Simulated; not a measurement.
Space group P4/nmm:1 (No. 129). a = 4.166 Å, b = 4.166 Å, c = 7.054 Å, α = 90.00°, β = 90.00°, γ = 90.00°
| atom | site | symmetry | x | y | z |
| --- | --- | --- | --- | --- | --- |
| Sr | 2c | 4mm | 0.5000 | 0.0000 | 0.2002 |
| Cl | 2c | 4mm | 0.5000 | 0.0000 | 0.6438 |
| F | 2a | -4m2 | 0.0000 | 0.0000 | 0.0000 |

Equation of state of this SrClF structure (not necessarily the ground state), with shape and atoms relaxed at each volume where symmetry leaves them free. Computed with DFT PBE, scalar-relativistic, plane waves, PAW.

Plane waves to 420 eV, a k mesh through Γ of 6×6×4 on the computed 6-atom cell and Gaussian smearing (0.02 eV); no spin polarisation.

```tsv
V (Å³/atom)	E − E(largest V) (meV/atom)	P (GPa)	gap on mesh (eV)
17.959	32.42	8.20	5.73
18.571	6.20	5.59	5.81
19.183	-10.84	3.40	5.86
19.796	-20.24	1.55	5.91
20.408	-23.14	0.01	5.95
21.020	-20.65	-1.28	5.80
21.632	-13.72	-2.33	5.63
22.449	0.00	-3.02	5.37
```

Problem. Fit a third-order Birch–Murnaghan equation to E(V).

Solution. V0 = 20.42 Å³/atom, B0 = 45 GPa, B0' = 5.7.

Timing: 8 of the runs behind this (inputs of 6 atoms) took 27 to 57 s of wall time each (median 31 s), on one thread of Intel Xeon 6975P-C (Granite Rapids) or Intel Xeon Platinum 8259CL (Skylake/Cascade Lake). The hosts were shared, and the program was a development build.
